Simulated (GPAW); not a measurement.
# CeH2 (Fm-3m) in GPAW: equation of state

How stiff is CeH2 in PBE, and what volume does it want? The cell is scaled to several volumes.

Everything below comes from runs of GPAW 26.7.0. Logs are shortened: lines on timing, memory, paths and dates and some standing lists are left out, and cuts for length are marked. The log counts tension as positive stress, the text compression.

### Step 1. The crystal as given

It takes space group Fm-3m (No. 225, cubic). Conventional cell: a = 5.590 Å, b = 5.590 Å, c = 5.590 Å, α = 90.00°, β = 90.00°, γ = 90.00°. Ce (site symmetry m-3m) has 8 H at 2.42 Å as nearest neighbours. Around H (site symmetry -43m) lie 4 Ce at 2.42 Å.

### Step 2. Equation of state, PBE, collinear spin, ferromagnetic start

run.py reads:

```python
from ase.eos import EquationOfState
from ase.io import Trajectory, read
from ase.units import GPa
from gpaw import GPAW, PW

atoms = read('POSCAR')
atoms.set_initial_magnetic_moments([1.0, 0.0, 0.0])

traj = Trajectory('eos.traj', 'w')
volumes, energies = [], []
for x in [0.94, 0.96, 0.98, 1.0, 1.02, 1.04, 1.06]:
    a = atoms.copy()
    a.set_cell(atoms.cell * x**(1 / 3), scale_atoms=True)
    calc = GPAW(mode=PW(800),
                xc='PBE',
                kpts={'size': (8, 8, 8), 'gamma': True},
                occupations={'name': 'fermi-dirac', 'width': 0.05},
                nbands=20,
                convergence={'density': 1e-05, 'energy': 1e-05},
                maxiter=150,
                txt=f'eos-{x:.2f}.txt')
    a.calc = calc
    energies.append(a.get_potential_energy(force_consistent=True))
    volumes.append(a.get_volume())
    p = -a.get_stress()[:3].mean() / GPa
    calc.write(f'eos-{x:.2f}.gpw')
    traj.write(a)
    print(f'{x:.2f} {volumes[-1]:10.4f} A^3 {energies[-1]:14.6f} eV {p:9.3f} GPa', flush=True)

v0, e0, B = EquationOfState(volumes, energies, eos='birchmurnaghan').fit()
print(f'V0 = {v0:.4f} A^3, E0 = {e0:.6f} eV, B0 = {B / GPa:.2f} GPa')
```

POSCAR reads:

```
CeH2
1.0
    0.0000000000      2.7950000000      2.7950000000
    2.7950000000      0.0000000000      2.7950000000
    2.7950000000      2.7950000000      0.0000000000
Ce H
1 2
Direct
    0.0000000000      0.0000000000      0.0000000000
    0.7500000000      0.7500000000      0.7500000000
    0.2500000000      0.2500000000      0.2500000000
```

Potentials or basis: GPAW PAW data sets (gpaw-data 1.2.1), pw.

The run is started by

```
OMP_NUM_THREADS=1 python run.py
```

The program printed:

```text
__  _  _
 | _ |_)|_||  |
 |__||  | ||/\| - 26.7.0

Input parameters:
  mode=PW(ecut=800.0),
  convergence={'density': 1e-05, 'energy': 1e-05},
  kpts=MonkhorstPack(size=(8, 8, 8), gamma=True),
  maxiter=150,
  nbands=20,
  occupations=Occupations(name='fermi-dirac', width=0.05),
  xc=XC(name='PBE')

Diagonalizing LCAO Hamiltonian
Converting LCAO to pw mode

                    H

           H

       Ce

Atoms  # Å, Bohr magnetons
|   | symbol |        x |        y |        z |    initial magnetic moments |
|---|--------|----------|----------|----------|-----------------------------|
| 0 |     Ce | 0.000000 | 0.000000 | 0.000000 | ( 0.0000,  0.0000,  1.0000) |
| 1 |      H | 4.106915 | 4.106915 | 4.106915 | ( 0.0000,  0.0000,  0.0000) |
| 2 |      H | 1.368972 | 1.368972 | 1.368972 | ( 0.0000,  0.0000,  0.0000) |

Unit cell  # Å
| periodic |        x |        y |        z |  lengths |    angles |
|----------|----------|----------|----------|----------|-----------|
|      yes | 0.000000 | 2.737943 | 2.737943 | 3.872036 | 60.000000 |
|      yes | 2.737943 | 0.000000 | 2.737943 | 3.872036 | 60.000000 |
|      yes | 2.737943 | 2.737943 | 0.000000 | 3.872036 | 60.000000 |

Number of symmetries: 48
Symmetry operations  # r_c * U_cc + t_c -> r_c
|    | kind |            matrix            |
|----|------|------------------------------|
|  0 |  σ   |  1, 0, 0,  1, 0,-1,  1,-1, 0 |
|  1 |  C2  |  1, 0, 0,  1,-1, 0,  1, 0,-1 |
|  2 |  E   |  1, 0, 0,  0, 1, 0,  0, 0, 1 |
|  3 |  σ   |  1, 0, 0,  0, 0, 1,  0, 1, 0 |
|  4 |  C4  |  1, 0,-1,  1, 0, 0,  1,-1, 0 |
|  5 |  S6  |  1, 0,-1,  1,-1, 0,  1, 0, 0 |
|  6 |  σ   |  1, 0,-1,  0, 1,-1,  0, 0,-1 |
|  7 |  C3  |  1, 0,-1,  0, 0,-1,  0, 1,-1 |
|  8 |  S6  |  1,-1, 0,  1, 0, 0,  1, 0,-1 |
|  9 |  C4  |  1,-1, 0,  1, 0,-1,  1, 0, 0 |
| 10 |  C3  |  1,-1, 0,  0,-1, 1,  0,-1, 0 |
| 11 |  σ   |  1,-1, 0,  0,-1, 0,  0,-1, 1 |
| 12 |  σ   |  0, 1, 0,  1, 0, 0,  0, 0, 1 |
| 13 |  C4  |  0, 1, 0,  0, 1,-1, -1, 1, 0 |
| 14 |  C3  |  0, 1, 0,  0, 0, 1,  1, 0, 0 |
| 15 |  S6  |  0, 1, 0, -1, 1, 0,  0, 1,-1 |
| 16 |  C2  |  0, 1,-1,  1, 0,-1,  0, 0,-1 |
| 17 |  σ   |  0, 1,-1,  0, 1, 0, -1, 1, 0 |
| 18 |  S4  |  0, 1,-1,  0, 0,-1,  1, 0,-1 |
| 19 |  C4  |  0, 1,-1, -1, 1, 0,  0, 1, 0 |
| 20 |  C3  |  0, 0, 1,  1, 0, 0,  0, 1, 0 |
| 21 |  σ   |  0, 0, 1,  0, 1, 0,  1, 0, 0 |
| 22 |  S6  |  0, 0, 1,  0,-1, 1, -1, 0, 1 |
| 23 |  C4  |  0, 0, 1, -1, 0, 1,  0,-1, 1 |
| 24 |  S4  |  0, 0,-1,  1, 0,-1,  0, 1,-1 |
| 25 |  C3  |  0, 0,-1,  0, 1,-1,  1, 0,-1 |
| 26 |  C2  |  0, 0,-1,  0,-1, 0, -1, 0, 0 |
| 27 |  S6  |  0, 0,-1, -1, 0, 0,  0,-1, 0 |
| 28 |  S4  |  0,-1, 1,  1,-1, 0,  0,-1, 0 |
| 29 |  C4  |  0,-1, 1,  0, 0, 1, -1, 0, 1 |
| 30 |  C2  |  0,-1, 1,  0,-1, 0,  1,-1, 0 |
| 31 |  σ   |  0,-1, 1, -1, 0, 1,  0, 0, 1 |
| 32 |  C3  |  0,-1, 0,  1,-1, 0,  0,-1, 1 |
| 33 |  S6  |  0,-1, 0,  0, 0,-1, -1, 0, 0 |
| 34 |  S4  |  0,-1, 0,  0,-1, 1,  1,-1, 0 |
| 35 |  C2  |  0,-1, 0, -1, 0, 0,  0, 0,-1 |
| 36 |  C2  | -1, 1, 0,  0, 1, 0,  0, 1,-1 |
| 37 |  S6  | -1, 1, 0,  0, 1,-1,  0, 1, 0 |
| 38 |  S4  | -1, 1, 0, -1, 0, 1, -1, 0, 0 |
| 39 |  C3  | -1, 1, 0, -1, 0, 0, -1, 0, 1 |
| 40 |  S6  | -1, 0, 1,  0, 0, 1,  0,-1, 1 |
| 41 |  C2  | -1, 0, 1,  0,-1, 1,  0, 0, 1 |
| 42 |  C3  | -1, 0, 1, -1, 1, 0, -1, 0, 0 |
| 43 |  S4  | -1, 0, 1, -1, 0, 0, -1, 1, 0 |
| 44 |  C2  | -1, 0, 0,  0, 0,-1,  0,-1, 0 |
| 45 |  i   | -1, 0, 0,  0,-1, 0,  0, 0,-1 |
| 46 |  σ   | -1, 0, 0, -1, 1, 0, -1, 0, 1 |
| 47 |  C2  | -1, 0, 0, -1, 0, 1, -1, 1, 0 |

BZ-sampling:
  Number of BZ points: 512
  Number of IBZ points: 29

  Monkhorst-Pack size: [8, 8, 8]
  Monkhorst-Pack shift: [0.0625, 0.0625, 0.0625]

K-points  # in reciprocal-cell coordinates
|     |                                coordinates |     weight |
|-----|--------------------------------------------|------------|
|   0 | (  0.00000000,   0.00000000,   0.00000000) | 0.00195312 |
|   1 | (  0.12500000,   0.12500000,   0.00000000) | 0.01171875 |
|   2 | (  0.12500000,   0.12500000,   0.12500000) | 0.01562500 |
|   3 | (  0.25000000,   0.12500000,   0.12500000) | 0.02343750 |
|   4 | (  0.25000000,   0.25000000,   0.00000000) | 0.01171875 |
|   5 | (  0.25000000,   0.25000000,   0.12500000) | 0.04687500 |
|   6 | (  0.25000000,   0.25000000,   0.25000000) | 0.01562500 |
|   7 | (  0.37500000,   0.25000000,  -0.37500000) | 0.04687500 |
|   8 | (  0.37500000,   0.25000000,   0.12500000) | 0.04687500 |
|   9 | (  0.37500000,   0.25000000,   0.25000000) | 0.04687500 |
| ... |                                            |            |
|  28 | (  0.50000000,   0.50000000,   0.50000000) | 0.00781250 |

Plane wave coefficients: 2148
Cutoff: 800.0 eV

Spin-components: 2 (collinear spins)
Bands:           20
Projectors:      14
Spin-degeneracy: 1
Datatype:        complex128

Parallelization:
  kpt:    1
  domain: 1
  band:   1

Density:
  Valence electrons: 14.0
  Components: 2
  Grid points: [27 27 27]
  Charge: 0.0  # |e|

Potential:
  Grid points: [27 27 27]

species:
  Ce:
    name:    Cerium
    Z:       58.0
    valence: 12
    core:    46
    charge:  0.0  # [|e|]
    compensation charges:
      type: gauss
      rc: 0.35  # [Å]
      lmax: 2
    cutoffs:
      filter: 1.17  # [Å]
      core: 2.14  # [Å]
    projectors
    | kind |    occ | energy [eV] | rcut [Å] |
    |------|--------|-------------|----------|
    |   5s |  2.000 |     -40.589 |    1.164 |
    |   6s |  2.000 |      -3.745 |    1.164 |
    |   5p |  6.000 |     -23.225 |    1.164 |
    |   6p |  0.000 |      -1.348 |    1.164 |
    |   5d |  1.000 |      -3.058 |    1.164 |
    |   4f |  1.000 |      -5.376 |    1.164 |
    |    d |        |      24.153 |    1.164 |
    |    f |        |      21.835 |    1.164 |

    Using partial waves for Ce as LCAO basis

  H:
    name:    Hydrogen
    Z:       1.0
    valence: 1
    core:    0
    charge:  0.0  # [|e|]
    compensation charges:
      type: gauss
      rc: 0.15  # [Å]
      lmax: 2
    cutoffs:
      filter: 0.85  # [Å]
      core: 0.53  # [Å]
    projectors
    | kind |    occ | energy [eV] | rcut [Å] |
    |------|--------|-------------|----------|
    |   1s |  1.000 |      -6.494 |    0.476 |
    |    s |        |      20.717 |    0.476 |
    |    p |        |       0.000 |    0.476 |

    Using partial waves for H as LCAO basis

Reference energy: -241129.302989  # eV

eigensolver:
  PPCG
  Converge bands: occupied
  niter=2

density mixing:
  MSR1-Mixer
  Pratt-step length: 0.05
  Maximum mixing coefficient: 0.75
  Old densities: 10
  SVD Regularization: 0.005
  Good broyden scale: 1.0
  Trust region scale: 1.0
  Backstep threshold: 4.0
  History deletion threshold: 6.0
  Fourier metric: weight=20.0, sigma=0.015

occupation numbers:
  Fermi-Dirac:
    width: 0.0500  # eV

poisson solver:
  ecut: 6400.0  # eV

xc functional:
  name: PBE with 2 nearest neighbor stencil

convergence criteria:
- Maximum integral of absolute [dens]ity change: 1e-05 electrons / valence electron
- Maximum [total energy] change in last 3 cyles: 1e-05 eV / valence electron
- Maximum integral of absolute [eigenst]ate change: 4e-08 eV^2 / valence electron
maximum number of iterations: 150

SCF iterations
|iter     | |      energy | eigst |  dens |  magmom |
|---------|-|-------------|-------|-------|---------|
|iter:   1| |  -17.287010 | -0.57 |       |  +0.9981|
|iter:   2| |  -15.795135 | -1.77 | -0.43 |  +1.0481|
|iter:   3| |  -14.835180 | -0.61 | -0.50 |  +1.4765|
|iter:   4| |  -14.045571 | -1.50 | -0.71 |  +1.1922|
|iter:   5| |  -14.037463 | -1.70 | -1.28 |  +0.9829|
|iter:   6| |  -14.042627 | -2.89 | -1.65 |  +0.9804|
|iter:   7| |  -14.038951 | -3.90 | -1.61 |  +0.8732|
|iter:   8| |  -14.037725 | -4.30 | -2.03 |  +0.8103|
|iter:   9| |  -14.037774 | -5.82 | -2.87 |  +0.8012|
|iter:  10| |  -14.037762c| -6.47 | -3.21 |  +0.7995|
|iter:  11| |  -14.037761c| -7.17 | -3.76 |  +0.7978|
|iter:  12| |  -14.037763c| -7.55c| -4.49 |  +0.7974|
|iter:  13| |  -14.037763c| -7.67c| -4.70 |  +0.7971|
|iter:  14| |  -14.037763c| -8.65c| -5.46c|  +0.7971|

Converged in 14 steps
Energy contributions relative to reference atoms: (reference = -241129.302989)

Energy contributions:
  Kinetic:           3.879252
  Coulomb:          -5.654940
  Zero:              0.054512
  External:          0.000000
  Xc:              -12.283251
  Entropy:          -0.066672
  Spinorbit:         0.000000
  ----------------------------
  Free energy:     -14.071100
  Extrapolated:    -14.037763

dipole moment: (-35.029351, -35.029351, -35.029351)  # |e|*Ang

Total magnetic moment: (0.000000, 0.000000, 0.797081)

Local magnetic moments
|        x |        y |         z |
|----------|----------|-----------|
| 0.000000 | 0.000000 |  0.688423 |  # Ce   0
| 0.000000 | 0.000000 | -0.002991 |  # H    1
| 0.000000 | 0.000000 | -0.002991 |  # H    2

Fermi level: 8.653
Eigenvalues  # (at kpt = [0.000, 0.000, 0.000])
| band index |      eig [eV] | occ [0-1] |      eig [eV] | occ [0-1] |
|------------|---------------|-----------|---------------|-----------|
|          0 |       -26.298 |     1.000 |       -25.944 |     1.000 |
|          1 |        -8.557 |     1.000 |        -8.271 |     1.000 |
|          2 |        -8.557 |     1.000 |        -8.271 |     1.000 |
|          3 |        -8.557 |     1.000 |        -8.271 |     1.000 |
|          4 |         1.962 |     1.000 |         2.035 |     1.000 |
|          5 |         5.997 |     1.000 |         6.076 |     1.000 |
|          6 |         8.719 |     0.213 |         9.210 |     0.000 |
|          7 |         8.719 |     0.213 |         9.210 |     0.000 |
|          8 |         8.719 |     0.213 |         9.210 |     0.000 |
|          9 |         9.036 |     0.000 |         9.522 |     0.000 |
|         10 |         9.036 |     0.000 |         9.522 |     0.000 |
|         11 |         9.036 |     0.000 |         9.522 |     0.000 |
|         12 |         9.579 |     0.000 |         9.707 |     0.000 |
|         13 |         9.579 |     0.000 |         9.707 |     0.000 |
|        ... |               |           |               |           |
|         19 |        19.767 |     0.000 |        19.959 |     0.000 |

No gap
No difference between direct/indirect transitions

Stress tensor  # eV/Ang^3
|         x |         y |        z |
|-----------|-----------|----------|
|  0.001773 | -0.000000 | 0.000000 |
| -0.000000 |  0.001773 | 0.000000 |
|  0.000000 |  0.000000 | 0.001773 |

# Writing to eos-0.94.gpw (mode='')
```

Run time: 5.7 min. Hardware: 1 thread of Intel Xeon 6975P-C (Granite Rapids), shared host; peak memory 0.59 GiB.

Results:

```yaml
Equilibrium_volume: "13.63 Å³/atom (rough: see the caveat)"
Bulk_modulus: 63 GPa (rough)
```

Energy against volume, from the lowest point:
```tsv
volume (Å³/atom)	energy (meV/atom)
13.683	0.00
13.974	1.61
14.265	5.34
14.556	10.98
14.848	18.32
15.139	27.18
15.430	37.40
```

Caveat: one-centre terms of the f shell are cut off; the magnetic or orbital state may not be the lowest; the minimum lies near or beyond the end of the volumes run; spin-orbit coupling is left out, which moves the levels of the heavy elements; without U or exact exchange the f levels are misplaced, which can close gaps and shift moments and volumes. The state reached can hang on the start; a lower one may exist.
